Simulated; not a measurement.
# EuS (Fm-3m): further runs

One crystal, EuS, is run at these levels: PBE; tasks: single point.

All numbers are computed with an electronic-structure code; they aren't measurements. Logs are shortened: lines on timing, memory, paths and dates and some standing lists are left out, and cuts for length are marked.

**Experimental background.**

“Crystal-field mediated electronic transitions of EuS up to 35 GPa”, 2022, pmc:8786971 reports, for a powder of EuS at 300 K: band gap 1.72 eV (optical).

The runs below are set against these values where they give the same quantity.

## 1. The crystal as given

It takes space group Fm-3m (No. 225, cubic). The conventional cell has a = 5.957 Å, b = 5.957 Å, c = 5.957 Å, α = 90.00°, β = 90.00°, γ = 90.00°. Around Eu (site symmetry m-3m) lie 6 S at 2.98 Å. S (site symmetry m-3m) has 6 Eu at 2.98 Å as nearest neighbours.

## 2. Single point, PBE, collinear spin, ferromagnetic start

The input, input.yaml:

```yaml
crystal:
  lattice:
    - [0.0, 2.9785, 2.9785]
    - [2.9785, 0.0, 2.9785]
    - [2.9785, 2.9785, 0.0]
  atoms:
    - { symbol: Eu, position: [0.0, 0.0, 0.0], spin: 7.0 }
    - { symbol: S, position: [0.5, 0.5, 0.5] }
hamiltonian:
  xc: pbe
  pseudopotentials: { kind: paw }
magnetization:
  spin_polarized: true
kpoints:
  mp_grid: { grid: [8, 8, 8] }
scf:
  occupations: { method: gaussian, width: 0.022 }
output:
  forces: true
  stress: true
  eigenvalues: true
```

Potentials or basis: built-in PAW.

Run with:

```
dft run input.yaml --threads 2 --pin off --max-ram 5632MiB --backend cpu --events-out ev --progress --plain --runs-dir out
```

The program printed:

```text
Warning: RAYON_NUM_THREADS=2 ignored (pool sized by the plan → 2); use --threads N
Engine: dft, aarch64-unknown-linux-gnu
Pseudopotentials: kind: paw
Pseudopotential: Eu, paw, valence charge 17, recommended cutoff 420 eV (normal), Eu.paw
Pseudopotential: S, paw, valence charge 6, recommended cutoff 420 eV (normal), S.paw
Functional definition: PBE
  parameter kappa = 0.804
  parameter beta = 0.06672455060314922
  exchange = pbe_x(kappa = kappa, mu = beta*pi^2/3)
  correlation = pbe_c(beta = beta)
Crystal: 2 atoms, lattice volume = 52.847 Å³
Basis set: ecut = 420 eV, 1037 PW (Γ), exchange–correlation on 60×60×60 points (8 copies of the dense FFT grid, shifted against one another)
Bands: 19, of which v1, the nominal top of the filled ones, is band 12 counted from 1 (11 counted from 0)
Symmetry: 48 space group operations
Space group: Fm-3m (ITA 225), of the structure as read, at distance tolerance 3.8e-5 Å
Magnetic group: BNS 225.116 (UNI 1618), of the structure as read, at distance tolerance 3.8e-5 Å
k-points: 29 of 512
Non-local potential: Eu, projectors of the file, l = 0: 3, l = 1: 2, l = 2: 2, l = 3: 3
Non-local potential: S, projectors of the file, l = 0: 2, l = 1: 2, l = 2: 2
PAW form: soft (Blöchl's): semilocal exchange-correlation on the pseudo side does not see the compensation charge
PAW one-centre angular grid: Eu, 590 points (default); XC on 64 Gauss nodes
PAW one-centre angular grid: S, 110 points (default); XC on 64 Gauss nodes
Initial density: superposition of atomic densities (chi_scale 0.1, normalization cell)
Starting moments: Σ|m| = 7 μB on 1 of 2 sites
Initial wavefunctions: pseudopotential atomic-orbital guess
Functional: x = pbe(κ = 0.804, μ = 0.2195149727645171), c = pbe(β = 0.06672455060314922)
SCF iter   1: F=—  HF=-9672.008429 eV  |F-HF|=—  |Δ(HF+E_count)|=         —  Δρ=4.00e-2 (↑4.00e-2 ↓2.35e-2)  dr2=9.88e-1  dr2_m=3.63e-1  M=6.864 μB ∫|m|=6.955 μB  β_m=0.30  ethr=3.10e-3  ⟨swp⟩=6.1  Hψ=5256  notcnv=0
Mixer restart at iter 1: flushing history
preconditioner: auto → Kerker (q_TF=auto, 2.375 Å⁻¹)  [metal: Δε(μ)=0.021 eV  Ē_g=12.054 eV  σ=0.022 eV  W_gap=0.43  n_scr=14 (ndim 8)  ℏωp=23.4 eV  f_vac=0.000  D(μ)=4.02/eV (n_scr^D=58)]
spin=Collinear: Kerker preconditioning applied to the charge; magnetization (m = ρ↑ − ρ↓) channel mixes plain (no charge-response kernel on spin).
SCF iter   2: F=—  HF=-9672.208240 eV  |F-HF|=—  |Δ(HF+E_count)|=   2.00e-1  Δρ=2.68e-2 (↑2.68e-2 ↓1.68e-2)  dr2=5.02e-1  dr2_m=1.66e-1  M=6.871 μB ∫|m|=6.966 μB  β_m=0.55  ethr=3.10e-3  ⟨swp⟩=2.3  Hψ=2085  notcnv=0  defer=58
SCF iter   3: F=—  HF=-9672.628945 eV  |F-HF|=—  |Δ(HF+E_count)|=   4.21e-1  Δρ=1.48e-2 (↑1.48e-2 ↓4.57e-3)  dr2=1.25e-1  dr2_m=3.01e-2  M=6.897 μB ∫|m|=7.021 μB  β_m=0.65  ethr=2.18e-3  ⟨swp⟩=2.9  Hψ=2093  notcnv=0  defer=64
SCF iter   4: F=—  HF=-9672.827416 eV  |F-HF|=—  |Δ(HF+E_count)|=         —  Δρ=6.54e-3 (↑6.54e-3 ↓2.62e-3)  dr2=4.96e-2  dr2_m=3.27e-3  M=6.965 μB ∫|m|=7.092 μB  β_m=0.65  ethr=5.44e-4  ⟨swp⟩=3.0  Hψ=2613  notcnv=0  defer=65
Mixer restart at iter 4: flushing history
SCF iter   5: F=—  HF=-9672.868920 eV  |F-HF|=—  |Δ(HF+E_count)|=   4.15e-2  Δρ=4.00e-3 (↑4.00e-3 ↓1.77e-3)  dr2=2.44e-2  dr2_m=9.80e-4  M=6.970 μB ∫|m|=7.101 μB  β_m=0.77  ethr=2.16e-4  ⟨swp⟩=3.0  Hψ=1953  notcnv=0  defer=70
SCF iter   6: F=—  HF=-9672.891796 eV  |F-HF|=—  |Δ(HF+E_count)|=   2.29e-2  Δρ=1.37e-3 (↑1.37e-3 ↓7.23e-4)  dr2=3.23e-3  dr2_m=1.62e-4  M=6.988 μB ∫|m|=7.120 μB  β_m=0.79  ethr=1.06e-4  ⟨swp⟩=3.4  Hψ=2709  notcnv=0  defer=74
SCF iter   7: F=—  HF=-9672.891547 eV  |F-HF|=—  |Δ(HF+E_count)|=   2.49e-4  Δρ=1.47e-3 (↑1.47e-3 ↓4.84e-4)  dr2=1.21e-3  dr2_m=1.96e-4  M=6.988 μB ∫|m|=7.120 μB  β_m=0.80  ethr=1.40e-5  ⟨swp⟩=3.0  Hψ=2411  notcnv=0  defer=71
SCF iter   8: F=—  HF=-9672.892498 eV  |F-HF|=—  |Δ(HF+E_count)|=   9.50e-4  Δρ=5.01e-4 (↑5.01e-4 ↓2.47e-4)  dr2=1.76e-4  dr2_m=2.44e-5  M=6.988 μB ∫|m|=7.121 μB  β_m=0.90  ethr=5.27e-6  ⟨swp⟩=2.8  Hψ=2030  notcnv=0  defer=71
SCF iter   9: F=—  HF=-9672.892680 eV  |F-HF|=—  |Δ(HF+E_count)|=   1.82e-4  Δρ=1.95e-4 (↑1.95e-4 ↓6.90e-5)  dr2=2.15e-5  dr2_m=3.68e-6  M=6.988 μB ∫|m|=7.121 μB  β_m=0.95  ethr=7.65e-7  ⟨swp⟩=2.5  Hψ=2082  notcnv=0  defer=71
SCF iter  10: F=—  HF=-9672.889404 eV  |F-HF|=—  |Δ(HF+E_count)|=   3.28e-3  Δρ=5.71e-5 (↑5.71e-5 ↓1.41e-5)  dr2=1.47e-6  dr2_m=3.65e-7  M=6.988 μB ∫|m|=7.121 μB  β_m=0.98  ethr=9.33e-8  ⟨swp⟩=2.0  Hψ=2007  notcnv=0  defer=71
SCF iter  11: F=—  HF=-9672.889407 eV  |F-HF|=—  |Δ(HF+E_count)|=   2.05e-6  Δρ=5.41e-6 (↑5.41e-6 ↓2.00e-6)  dr2=1.71e-8  dr2_m=3.74e-9  M=6.988 μB ∫|m|=7.121 μB  β_m=0.95  ethr=6.39e-9  ⟨swp⟩=2.0  Hψ=1769  notcnv=0  defer=71
SCF iter  12: F=-9672.889407 eV  HF=-9672.889407 eV  |F-HF|=5.55e-9  |Δ(HF+E_count)|=   3.53e-8  Δρ=4.22e-6 (↑4.22e-6 ↓6.07e-7)  dr2=8.24e-9  dr2_m=2.10e-9  M=6.988 μB ∫|m|=7.121 μB  ethr=7.43e-11  ⟨swp⟩=5.7  Hψ=4603  notcnv=0
SCF 1 converged in 12 iterations: F = -9672.889407 eV  dr2 = 8.24e-9
SCF converged after 12 iterations
Magnetization: 6.9883 μB (14.9941 up, 8.0059 down)
Absolute magnetization: 7.1211 μB (∫|ρ↑−ρ↓|, with the PAW one-centre terms)
Spin contamination: 0.0109 ħ² per cell (⟨S²⟩ above its minimum at these occupations)
Per-site moments (μB) at R_I (Å): [(6.762763043329803, 1.22863125), (-0.05984325885793157, 1.22863125)]
Free energy (F): -9672.889407 eV
Harris-Foulkes:  -9672.889407 eV  (|F-HF|=5.55e-9)
Internal energy: -9672.889237 eV  (E = F + TS)
E sigma→0 (E₀):  -9672.889322 eV
Entropy (-TS):   -0.000169 eV (-0.085 meV/atom)
Fermi energy:    10.287566 eV
--- Per-component energies (eV) ---
  E_band       = -7.567345
  E_kinetic    = 460.186026
  E_local      = -2149.957141  (includes V_loc(G=0)·N_el)
  E_nonlocal   = 499.468702
  E_hartree    = 850.459807
  E_xc         = -276.232667
  E_vxc        = -292.758447  (∫ρ·V_xc dr)
  E_paw        = -6987.169284  (= ΣΔE_a)
  E_vpaw       = -225.421158  (= ΣTr[D̂ρ^β])
  E_aug_tail   = 0.000002  (compensation charges beyond the density's cutoff)
  E_ewald      = -2069.644683
  E_smearing   = -0.000169  (= −TS)
  E_closure    = 0.000000  (closes the sum)
  Σ components = -9672.889407   (vs F -9672.889407, Δ=0.00e0)
--- Forces (eV/Å), atoms counted from 1 ---
  atom   1  Eu    -0.00000000     0.00000000    -0.00000000
  atom   2  S      0.00000000    -0.00000000    -0.00000000
  max |Σ_I F_I| component: 4.40e-30 eV/Å
--- Stress (GPa, compression-positive) ---
       -2.471309      -0.000000      -0.000000
        0.000000      -2.471309       0.000000
       -0.000000      -0.000000      -2.471309
  P = ⅓ Tr σ = -2.4713 GPa (-24.713 kbar)
--- Band table (eV; the first three rows and the last of 58) ---
  k-point 0 ↑: bands = ["-31.1199", "-9.8245", "-9.8245", "-9.8245", "-3.1219", "7.5786", "7.5786", "7.5786", "9.9190", "10.0768", "10.0768", "10.0768", "10.3937", "10.3937", "10.3937", "11.1717", "11.4356", "11.4356", "11.4356"]
  k-point 1 ↑: bands = ["-31.1180", "-9.8760", "-9.8281", "-9.8281", "-3.0036", "7.0310", "7.3784", "7.3784", "9.9112", "10.0469", "10.0469", "10.0775", "10.2186", "10.2586", "10.2586", "11.4706", "11.7291", "11.7291", "12.0573"]
  k-point 2 ↑: bands = ["-31.1135", "-9.9957", "-9.8369", "-9.8369", "-2.7133", "6.0460", "6.9661", "6.9661", "9.8984", "9.9951", "9.9951", "10.0791", "10.1024", "10.1160", "10.1160", "11.8156", "12.4522", "12.4522", "13.4355"]
  k-point 28 ↓: bands = ["-28.0224", "-7.7253", "-7.7253", "-7.6894", "-2.5371", "6.3937", "6.8056", "6.8056", "12.5796", "12.5796", "14.4638", "14.5671", "14.6071", "14.6071", "14.7590", "15.0017", "15.0017", "15.0267", "15.3970"]
```

It took 2.7 s on 2 threads of Arm Neoverse V2, shared host; peak memory 0.38 GiB.

What came out:

```
Free energy            : -9672.8894 eV
Pressure               : -2.5 GPa
Band gap on the k mesh : none (metal or under the smearing width)
Net moment             : 6.99 μB per cell
Absolute moment        : 7.12 μB per cell
Site moments           : Eu +6.76; S -0.06 μB
```

Levels at points of the mesh, in eV from the Fermi level:
Spin up:
| k point | band 12 | band 13 | band 14 | band 15 | band 16 | band 17 | band 18 | band 19 |
| --- | --- | --- | --- | --- | --- | --- | --- | --- |
| (0.00, 0.00, 0.00) | -0.21 | 0.11 | 0.11 | 0.11 | 0.88 | 1.15 | 1.15 | 1.15 |
| (0.00, 0.00, -0.50) | -0.25 | -0.25 | -0.22 | -0.21 | 3.00 | 3.29 | 3.72 | 3.72 |
| (0.00, -0.50, -0.50) | -0.27 | -0.27 | -0.23 | -0.04 | -0.04 | 3.15 | 3.31 | 4.58 |
Spin down:
```tsv
k point	band 4	band 5	band 6	band 7	band 8	band 9	band 10	band 11	band 12	band 13
(0.00, 0.00, 0.00)	-17.79	-13.40	-2.56	-2.56	-2.56	1.49	1.91	1.91	1.91	2.80
(0.00, 0.00, -0.50)	-17.82	-12.44	-5.07	-3.69	-3.69	2.90	4.05	4.05	4.12	4.36
(0.00, -0.50, -0.50)	-17.92	-13.07	-3.68	-2.90	-2.90	-0.08	3.99	4.03	4.21	4.30
```

Caveat: spin-orbit coupling is left out, which moves the levels of the heavy elements; a cell with one magnetic atom can't hold antiferromagnetic order, which such compounds often take; without U or exact exchange the f levels are misplaced, which can close gaps and shift moments and volumes.

## 3. Single point, PBE, collinear spin, ferromagnetic start

Changes to input.yaml since step 2:

```diff
@@ -16,3 +16,3 @@
 scf:
-  occupations: { method: gaussian, width: 0.022 }
+  occupations: { method: gaussian, width: 0.023 }
 output:
```

Potentials or basis: built-in PAW.

Run with:

```
dft run input.yaml --threads 2 --pin off --max-ram 5632MiB --backend cpu --events-out ev --progress --plain --runs-dir out
```

Wall time 2.8 s (2 threads of Arm Neoverse V2, shared host); peak memory 0.38 GiB.

The run converged. Its results:

* Free energy: -9672.8894 eV
* Pressure: -2.5 GPa
* Band gap on the k mesh: none (metal or under the smearing width)
* Net moment: 6.99 μB per cell
* Absolute moment: 7.12 μB per cell
* Site moments: Eu +6.76; S -0.06 μB

Levels at points of the mesh, in eV from the Fermi level:
Spin up:
| k point | band 13 | band 14 | band 15 | band 16 | band 17 | band 18 |
| --- | --- | --- | --- | --- | --- | --- |
| (0.00, 0.00, 0.00) | 0.11 | 0.11 | 0.11 | 0.88 | 1.15 | 1.15 |
| (0.00, 0.00, -0.50) | -0.25 | -0.22 | -0.21 | 3.00 | 3.29 | 3.72 |
| (0.00, -0.50, -0.50) | -0.27 | -0.23 | -0.04 | -0.04 | 3.15 | 3.31 |
Spin down:
| k point | band 5 | band 6 | band 7 | band 8 | band 9 | band 10 | band 11 | band 12 |
| --- | --- | --- | --- | --- | --- | --- | --- | --- |
| (0.00, 0.00, 0.00) | -13.40 | -2.56 | -2.56 | -2.56 | 1.49 | 1.91 | 1.91 | 1.91 |
| (0.00, 0.00, -0.50) | -12.44 | -5.07 | -3.69 | -3.69 | 2.90 | 4.05 | 4.05 | 4.12 |
| (0.00, -0.50, -0.50) | -13.07 | -3.68 | -2.90 | -2.90 | -0.08 | 3.99 | 4.03 | 4.21 |

Caveat: spin-orbit coupling is left out, which moves the levels of the heavy elements; a cell with one magnetic atom can't hold antiferromagnetic order, which such compounds often take; without U or exact exchange the f levels are misplaced, which can close gaps and shift moments and volumes.

## 4. Single point, PBE, collinear spin, ferromagnetic start

Changes to input.yaml since step 3:

```diff
@@ -16,3 +16,3 @@
 scf:
-  occupations: { method: gaussian, width: 0.023 }
+  occupations: { method: gaussian, width: 0.024 }
 output:
```

Run with:

```
dft run input.yaml --threads 2 --pin off --max-ram 5632MiB --backend cpu --events-out ev --progress --plain --runs-dir out
```

It took 2.8 s on 2 threads of Arm Neoverse V2, shared host; peak memory 0.38 GiB.

Results (log left out):

```yaml
Free_energy: -9672.8894 eV
Pressure: -2.5 GPa
Band_gap_on_the_k_mesh: none (metal or under the smearing width)
Net_moment: 6.99 μB per cell
Absolute_moment: 7.12 μB per cell
Site_moments: Eu +6.76; S -0.06 μB
```

Levels at points of the mesh, in eV from the Fermi level:
Spin up:
| k point | band 11 | band 12 | band 13 | band 14 | band 15 | band 16 | band 17 | band 18 | band 19 |
| --- | --- | --- | --- | --- | --- | --- | --- | --- | --- |
| (0.00, 0.00, 0.00) | -0.21 | -0.21 | 0.11 | 0.11 | 0.11 | 0.88 | 1.15 | 1.15 | 1.15 |
| (0.00, 0.00, -0.50) | -0.34 | -0.25 | -0.25 | -0.22 | -0.21 | 3.00 | 3.29 | 3.72 | 3.72 |
| (0.00, -0.50, -0.50) | -0.29 | -0.27 | -0.27 | -0.23 | -0.04 | -0.04 | 3.15 | 3.31 | 4.58 |
Spin down:
```tsv
k point	band 6	band 7	band 8	band 9	band 10	band 11
(0.00, 0.00, 0.00)	-2.56	-2.56	-2.56	1.49	1.91	1.91
(0.00, 0.00, -0.50)	-5.07	-3.69	-3.69	2.90	4.05	4.05
(0.00, -0.50, -0.50)	-3.68	-2.90	-2.90	-0.08	3.99	4.03
```

Caveat: spin-orbit coupling is left out, which moves the levels of the heavy elements; a cell with one magnetic atom can't hold antiferromagnetic order, which such compounds often take; without U or exact exchange the f levels are misplaced, which can close gaps and shift moments and volumes.

## 5. Single point, PBE, collinear spin, ferromagnetic start

Changes to input.yaml since step 4:

```diff
@@ -16,3 +16,3 @@
 scf:
-  occupations: { method: gaussian, width: 0.024 }
+  occupations: { method: gaussian, width: 0.025 }
 output:
@@ -21 +21,5 @@
   eigenvalues: true
+  write_density: true
+  write_potential: true
+  elf: true
+  volumetric_format: npy
```

Run with:

```
dft run input.yaml --threads 2 --pin off --max-ram 5632MiB --backend cpu --events-out ev --progress --plain --runs-dir out
```

Wall time 3.2 s (2 threads of Arm Neoverse V2, shared host); peak memory 0.38 GiB.

The run converged. Its results:

```
Free energy            : -9672.8894 eV
Pressure               : -2.5 GPa
Band gap on the k mesh : none (metal or under the smearing width)
Net moment             : 6.99 μB per cell
Absolute moment        : 7.12 μB per cell
Site moments           : Eu +6.76; S -0.06 μB
```

Levels at points of the mesh, in eV from the Fermi level:
Spin up:
```
             k point  band 13  band 14  band 15  band 16  band 17  band 18
  (0.00, 0.00, 0.00)     0.11     0.11     0.11     0.88     1.15     1.15
 (0.00, 0.00, -0.50)    -0.25    -0.22    -0.21     3.00     3.29     3.71
(0.00, -0.50, -0.50)    -0.27    -0.23    -0.04    -0.04     3.15     3.31
```
Spin down:
```
             k point  band 5  band 6  band 7  band 8  band 9  band 10  band 11  band 12
  (0.00, 0.00, 0.00)  -13.40   -2.56   -2.56   -2.56    1.49     1.91     1.91     1.91
 (0.00, 0.00, -0.50)  -12.44   -5.07   -3.69   -3.69    2.90     4.05     4.05     4.12
(0.00, -0.50, -0.50)  -13.07   -3.68   -2.91   -2.91   -0.08     3.99     4.03     4.21
```

Caveat: spin-orbit coupling is left out, which moves the levels of the heavy elements; a cell with one magnetic atom can't hold antiferromagnetic order, which such compounds often take; without U or exact exchange the f levels are misplaced, which can close gaps and shift moments and volumes. The state reached can hang on the start; a lower one may exist.

[end of part 1 of 2]
